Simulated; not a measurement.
The system is Sn2Pt.

```
Pt Sn
1.0
     0.00000    3.21250    3.21250
     3.21250    0.00000    3.21250
     3.21250    3.21250    0.00000
Pt Sn
1 2
Cartesian
  0.0000 0.0000 0.0000
  4.8187 4.8187 4.8187
  1.6062 1.6062 1.6062
```

Base run:

| Item | Value |
| --- | --- |
| Program | unnamed code |
| Functional | r2SCAN |
| Potentials or basis | built-in PAW |
| Cutoff | 500 eV |
| Density cutoff | 2000 eV |
| k mesh | 7 × 7 × 7 |
| Occupations | fermi-dirac, width 0.05 eV |
| Spin | spin-orbit coupling, no magnetisation |

Its results: band gap on the k mesh none (metal or under the smearing width); pressure 2.5 GPa.

Question: After a change of settings the same cell gave: band gap on the k mesh none (metal or under the smearing width); pressure 3.2 GPa. Which change was it?
A. functional from r2SCAN to LDA; cutoff from 500 eV to 420 eV; density cutoff from 2000 eV to 1680 eV; spin from spin-orbit coupling, no magnetisation to no spin polarisation; potential files from those of the base run to others of the same set
B. functional from r2SCAN to PBEsol; cutoff from 500 eV to 420 eV; density cutoff from 2000 eV to 1680 eV; spin from spin-orbit coupling, no magnetisation to no spin polarisation; potential files from those of the base run to others of the same set
C. spin from spin-orbit coupling, no magnetisation to no spin polarisation; potential files from those of the base run to others of the same set
D. functional from r2SCAN to PBEsol; cutoff from 500 eV to 420 eV; density cutoff from 2000 eV to 1680 eV

Answer: C.

Caveats: the PAW data sets come from PBE, with cores solved anew for the run's functional, which leaves a small shift of forces and pressure.

Not every run made on this cell is shown here.

Time and hardware: 9 timed runs behind this (inputs of 3 atoms) took 4.3 s to 1.9 min of wall time each (median 44 s), on 1 to 2 threads of various Arm Neoverse and Intel Xeon processors. Of these: PBEsol band structure, 4.3 s on 2 threads; r2SCAN band structure with spin-orbit coupling (2 runs), 65 s to 1.9 min each on 1 to 2 threads. The times give a sense of scale, and aren't a controlled comparison. The hosts were shared, so the times are rough. The program was a development build.
